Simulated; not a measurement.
## SrHfO3: what a change of hamiltonian.xc does

All numbers are calculated (PBE, no spin polarisation, no spin-orbit coupling; PAW set soft_2, 420 eV, k-mesh 6×6×6), not measured. These are the settings of the reference run.

Cell:

```
Sr Hf O
1.0
    -2.89417    2.89417    4.17495
     2.89417   -2.89417    4.17495
     2.89417    2.89417   -4.17495
Sr Hf O
2 2 6
Cartesian
  2.8942 0.0000 2.0875
  0.0000 2.8942 2.0875
  0.0000 0.0000 4.1750
  0.0000 0.0000 0.0000
  1.1302 4.0244 0.0000
  1.7640 1.1302 0.0000
  1.1302 1.7640 4.1750
  1.7640 -1.1302 4.1750
  0.0000 0.0000 6.2624
  0.0000 0.0000 2.0875
```

The reference run of this cell is solved again as a single point with these keys changed:

| key | reference run | changed run |
| --- | --- | --- |
| hamiltonian.xc | pbe | revpbe |

**Question.** How does the changed run end?

**Answer.** 

| quantity | reference run | changed run |
| --- | --- | --- |
| pressure (GPa) | 0.0 | 2.9 |
| largest force (eV/Å) | 0.00 | 0.01 |
| gap on the mesh (eV) | 4.12 | 4.17 |

The Hamiltonian isn't the same, so energies aren't compared. It took 9 iterations from the trained starting density.

Caveats: a single point, atoms not relaxed again; semilocal functionals make gaps too small and can close them.

Of two timed runs behind this (inputs of 10 atoms), the shorter needed 4.8 s of wall time and the longer 28 s, on 8 threads of Arm Neoverse V1. For example: PBE cell relaxation, 28 s. Launch command: `dft run input.yaml --threads 8 --pin off --max-ram 16384MiB --backend cpu --events-out ev --progress --plain --runs-dir out`. The hosts were shared with other jobs. The program was a development build.
